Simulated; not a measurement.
**Strain response of Ti₂O**

Level of theory: DFT PBE, scalar-relativistic, plane waves, PAW. Run with 420 eV cutoff, 18×18×10 k-mesh, Gaussian smearing of 0.10 eV, no spin polarisation.

Starting point, cell and atoms relaxed:

```
Ti O
1.0
     2.97900    0.00000    0.00000
    -1.48950    2.57989    0.00000
     0.00000    0.00000    4.80502
Ti O
2 1
Cartesian
  1.4895 0.8600 1.2789
  0.0000 1.7199 3.5261
  0.0000 0.0000 0.0000
```

Deformation: all cell vectors scaled alike, the atoms relaxed, all within the symmetry that the strain leaves. Energies are extrapolated to zero smearing.

```
strain (%)  ΔE (meV/atom) a (Å) b (Å) c (Å)
      -3.0           62.3  2.890  2.890  4.661
      -2.0           26.7  2.919  2.919  4.709
      -1.0            6.4  2.949  2.949  4.757
      +0.0            0.0  2.979  2.979  4.805
      +1.0            6.1  3.009  3.009  4.853
      +2.0           23.7  3.039  3.039  4.901
      +3.0           51.5  3.068  3.068  4.949
```

Q: What stiffness (1/V) d²E/dε² at zero strain does a cubic fit over all points give?

A: A cubic fit gives (1/V) d²E/dε² = 1645 GPa at zero strain (nine times the bulk modulus at fixed shape).

Wall time of the runs with 3 atoms in the input, where recorded: PBE single point, 11 s; PBE relaxation (6 runs), 31 to 36 s each. They ran on one thread (processor not recorded). The times give a sense of scale, and aren't a controlled comparison. The program was a development build.
